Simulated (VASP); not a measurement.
Wanted: the native input for a VASP 6.6.1 run.

```yaml
Task: single point
Functional: PBEsol
Potentials_or_basis: VASP PAW PBE potentials, release 64 (Ta_pv, Se, S)
Cutoff: 520 eV
k_mesh: 6 × 6 × 4
Occupations: gaussian, width 0.1 eV
Spin: no spin polarisation
Dipole_correction: no
Further_INCAR_settings: ALGO = Normal; EDIFF = 1e-06; NBANDS = 18
```

The structure of TaSeS lies in POSCAR:

```
TaSeS
1.0
    3.4333277683      0.0000000000      0.0000000000
   -1.7166638842      2.9733490669      0.0000000000
    0.0000000000      0.0000000000      6.3999500000
Ta Se S
1 1 1
Direct
    0.0000000000      0.0000000000      0.0105970000
    0.6666666700      0.3333333300      0.7439080000
    0.3333333300      0.6666666700      0.2454950000
```

The cell comes from a database or a generator and needn't be the stable form of this composition.

The input as run:

INCAR

```
ALGO = Normal ; EDIFF = 1E-6
ENCUT = 520 ; GGA = PS
ISIF = 2 ; ISMEAR = 0
LASPH = True ; LCHARG = True
LELF = True ; LREAL = False
LVHAR = True ; LWAVE = False
NBANDS = 18 ; NELM = 100
PREC = Accurate ; SIGMA = 0.1
```

KPOINTS

```
k-points
0
Gamma
  6 6 4
```

Potentials or basis: VASP PAW PBE potentials, release 64 (Ta_pv, Se, S).

Command:

```sh
$ cat potpaw_PBE.64/Ta_pv/POTCAR potpaw_PBE.64/Se/POTCAR potpaw_PBE.64/S/POTCAR > POTCAR
$ mpirun -np 1 vasp_std > vasp.out
```

Results of the run:

| Item | Value |
| --- | --- |
| Pressure | -4.1 GPa |
| Largest force | 0.449 eV/Å |
| Band gap on the k mesh | none (metal or under the smearing width) |

Caveat: the PAW data sets were made with another functional, which shifts forces and pressure a little; this functional lacks dispersion, which binds the layers, so the pressure and a relaxed spacing across them are unreliable.

It took 16 s on 1 thread of Intel(R) Xeon(R) 6975P-C (Granite Rapids), with other jobs on the host, peak memory 0.2 GiB.
